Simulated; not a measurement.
Runs of the program on TiTeSe. Symmetry: P3m1, No. 156, trigonal system. Conventional cell: a = 3.685 Å, b = 3.685 Å, c = 6.635 Å, α = 90.00°, β = 90.00°, γ = 120.00°. Te (site symmetry 3m) is surrounded by 3 Ti at 2.79 Å. Around Se (site symmetry 3m) lie 3 Ti at 2.54 Å. Ti (site symmetry 3m) is surrounded by 3 Se at 2.54 Å and 3 Te at 2.79 Å. The cell comes from a database or a generator and needn't be the stable form of this composition.

```tsv
screening (1/Å)	gap on the mesh (eV)	pressure (GPa)	largest force (eV/Å)
0.1	none	(a)	(b)
0.4	none	-0.8	0.06
0.2	none	-1.3	0.11
0.6	none	(c)	0.09
0.3	none	-1.0	0.09
0.15	none	-1.3	0.12
```

Alike in all rows: task single point; level HSE06 form with a typed share of exact exchange; potentials or basis built-in PAW; no spin polarisation; cell as given; k mesh 4 × 4 × 2; cutoff (eV) 420; smearing fermi-dirac 0.05 eV; the mesh is coarse, so values aren't converged.

Fill in the values left out.

(a) -1.4; (b) 0.13; (c) -0.4.

Caveats: all runs use coarse meshes; the PAW data sets come from PBE, with cores solved anew for the run's functional, which leaves a small shift of forces and pressure; the thresholds are loose for stress.

A k mesh can miss the band edges, and the runs leave out spin-orbit coupling on Se, Te.

A gap of «none» marks a metal or a gap under the smearing width.

Timing: 6 timed runs behind this (inputs of 3 atoms) took 16 to 24 s of wall time each (median 18 s), on 2 threads of Intel Xeon 6975P-C (Granite Rapids). Launch command: `dft run input.yaml --threads 2 --pin off --max-ram 5632MiB --backend cpu --events-out ev --progress --plain --runs-dir out`. The hosts were shared, and the program was a development build.
